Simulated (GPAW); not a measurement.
The system is MnI2.

```xyz
6
Lattice="8.3200 0.0000 0.0000 -2.0800 3.6027 0.0000 0.0000 0.0000 6.8200" Properties=species:S:1:pos:R:3 pbc="T T T"
I     2.0800    1.2009    5.1150
I     6.2400    1.2009    5.1150
I     0.0000    2.4018    1.7050
I     4.1600    2.4018    1.7050
Mn    0.0000    0.0000    0.0000
Mn    4.1600    0.0000    0.0000
```

Program: GPAW 26.7.0. Alike in all runs: task single point; level PBEsol; potentials or basis PAW data sets generated in the run's folder for this functional, pw; cell as given; k mesh 5 × 5 × 3; cutoff (eV) 600; smearing fermi-dirac 0.05 eV.

Question: Order these runs on this cell by their band gap on the k mesh, lowest first.
A. spin collinear, ferromagnetic start
B. spin off
C. spin collinear, antiferromagnetic start

Answer: B (metal), A (1.12 eV), C (1.38 eV).

Caveats: spin-orbit coupling is left out, which moves the levels of the heavy elements (some runs); an odd mesh through Γ misses points on the zone boundary, where band edges often lie (some runs); semilocal functionals often make such compounds metallic where correlation or magnetic order opens a gap, which also shifts bond lengths (some runs).

Timing: 3 timed runs behind this (PBEsol single point; inputs of 6 atoms) needed 6.6 to 10 min of wall time each, on one thread of Arm Neoverse V1. The hosts were shared with other jobs.
